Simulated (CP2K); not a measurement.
Runs of CP2K 2026.2 on TiSi. It takes space group Amm2 (No. 38, orthorhombic). Conventional cell: a = 3.799 Å, b = 3.613 Å, c = 4.279 Å, α = 90.00°, β = 90.00°, γ = 90.00°. Ti (site symmetry mm2) has 8 Si at 2.62 to 2.90 Å and 4 Ti at 2.80 Å as nearest neighbours. Si (site symmetry mm2) has 8 Ti at 2.62 to 2.90 Å and 4 Si at 2.80 Å as nearest neighbours. The cell comes from a database or a generator and needn't be the stable form of this composition.

```tsv
level	cell	k mesh	smearing	NGRIDS	gap on the mesh (eV)	pressure (GPa)	largest force (eV/Å)
PBE	the cell as VASP's run set it	10 × 10 × 7	gaussian 0.02 eV	4	none	-0.3	0.07
revPBE	as given	7 × 10 × 10	gaussian 0.05 eV	5	none	1.2	(a)
PBE	as given	7 × 10 × 10	gaussian 0.02 eV	4	none	-0.3	0.07
RPBE	the cell as VASP's run set it	10 × 10 × 7	gaussian 0.1 eV	4	none	1.8	-
RPBE	as given	7 × 10 × 10	gaussian 0.1 eV	4	none	1.8	-
```

Alike in all rows: task single point; potentials or basis POTENTIAL_UZH Ti GTH-PBE-q12, Si GTH-PBE-q4; TZVP-MOLOPT-PBE-GTH basis; no spin polarisation.

Task: Estimate the missing entries.

Result: (a) 0.08.

Caveats: the basis of atomic orbitals isn't converged, which shifts pressures, moduli and gaps; the potentials were made for another functional, which shifts forces and pressure (some runs); the forces don't sum to zero, a sign of grid noise (some runs).

A gap of «none» marks a metal or a gap under the smearing width.

Wall-clock times with 2 atoms in the input: RPBE single point (2 runs), 2.2 min each; PBE single point (2 runs), 2.2 min each; revPBE single point, 2.3 min. They ran on one thread of Intel Xeon Platinum 8259CL (Skylake/Cascade Lake). Launch command: `OMP_NUM_THREADS=1 cp2k.psmp -i tisi_scf.inp -o tisi_scf.out`. This isn't a like-for-like benchmark. The hosts were shared, so the times are rough.
